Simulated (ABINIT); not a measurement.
The system is Li2O.

```xyz
3
Lattice="0.0000 2.3269 2.3269 2.3269 0.0000 2.3269 2.3269 2.3269 0.0000" Properties=species:S:1:pos:R:3 pbc="T T T"
O     0.0000    0.0000    0.0000
Li    1.1634    1.1634    1.1634
Li    3.4903    3.4903    3.4903
```

The cell comes from a database or a generator and needn't be the stable form of this composition.

Base run:

| Quantity | Value |
| --- | --- |
| Program | ABINIT 10.8.3 (patched build) |
| Functional | r2SCAN |
| Potentials or basis | JTH PAW PBE v2.0 |
| Cutoff | 762 eV |
| k mesh | 10 × 10 × 10 |
| Occupations | fermi-dirac, width 0.05 eV |
| Spin | no spin polarisation |

Its results: band gap on the k mesh 5.65 eV, indirect (least direct gap 5.79 eV); pressure -4.1 GPa.

Task: The run is repeated on the same cell with these changes: functional from r2SCAN to SCAN. What comes out?

Result: Band gap on the k mesh 5.60 eV, indirect (least direct gap 5.75 eV); pressure -4.7 GPa.

Caveats: the PAW data sets were made with another functional, which shifts forces and pressure a little.

A k mesh can miss the band edges.

Wall-clock times with 3 atoms in the input: r2SCAN single point, 48 s; SCAN single point, 50 s. They ran on one thread of Arm Neoverse V2. Launch command: `abinit run.abi > log 2>&1`. Each time covers all that its run computed. The hosts were shared with other jobs.
